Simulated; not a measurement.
How long does this run take?

```yaml
crystal:
  lattice:
    - [6.5565253633, 3.7854116834, 5.4481628098]
    - [-6.5565253633, 3.7854116834, 5.4481628098]
    - [0.0, -7.5708233669, 5.4481628098]
  atoms:
    - { symbol: Rb, position: [0.37201733, 0.12798267, 0.75] }
    - { symbol: Rb, position: [0.75, 0.37201733, 0.12798267] }
    - { symbol: Rb, position: [0.12798267, 0.75, 0.37201733] }
    - { symbol: Rb, position: [0.62798267, 0.87201733, 0.25] }
    - { symbol: Rb, position: [0.25, 0.62798267, 0.87201733] }
    - { symbol: Rb, position: [0.87201733, 0.25, 0.62798267] }
    - { symbol: Rb, position: [0.75, 0.75, 0.75] }
    - { symbol: Rb, position: [0.25, 0.25, 0.25] }
    - { symbol: Cd, position: [0.5, 0.5, 0.5] }
    - { symbol: Cd, position: [0.0, 0.0, 0.0] }
    - { symbol: Br, position: [0.43025489, 0.55902683, 0.21132523] }
    - { symbol: Br, position: [0.21132523, 0.43025489, 0.55902683] }
    - { symbol: Br, position: [0.55902683, 0.21132523, 0.43025489] }
    - { symbol: Br, position: [0.94097317, 0.06974511, 0.28867477] }
    - { symbol: Br, position: [0.28867477, 0.94097317, 0.06974511] }
    - { symbol: Br, position: [0.06974511, 0.28867477, 0.94097317] }
    - { symbol: Br, position: [0.56974511, 0.44097317, 0.78867477] }
    - { symbol: Br, position: [0.78867477, 0.56974511, 0.44097317] }
    - { symbol: Br, position: [0.44097317, 0.78867477, 0.56974511] }
    - { symbol: Br, position: [0.05902683, 0.93025489, 0.71132523] }
    - { symbol: Br, position: [0.93025489, 0.71132523, 0.05902683] }
    - { symbol: Br, position: [0.71132523, 0.05902683, 0.93025489] }
kpoints:
  mp_grid: { grid: [3, 3, 3] }
scf:
  occupations: { method: fermi_dirac, width: 0.02 }
hamiltonian:
  xc: r2scan
  pseudopotentials: { kind: paw }
output:
  forces: true
  stress: true
  populations: true
  efg:
    quadrupole_moments_barn: { Rb: 0.1335, Br: 0.2579 }
    contact_densities: true
  write_density: true
  write_potential: true
  elf: true
  volumetric_format: npy
```

```sh
dft run input.yaml --threads 1 --pin off --max-ram 2560MiB --backend cpu --events-out ev --progress --plain --runs-dir out
```

It runs on 1 thread of Intel Xeon 6975P-C (Granite Rapids) (x86_64; 16 cores open to the job, memory cap 2.5 GiB, no GPU), a shared host with a load of 0.5 a core.

Problem. How much time and memory should be set aside?

Solution. About 69 s of wall time (68 s of CPU time) and 2.2 GiB. The run holds 196 valence electrons in 120 bands, about 20521 plane waves a k-point and 6 irreducible k-points, and took 7 SCF iterations. Times on a shared host vary by tens of per cent.
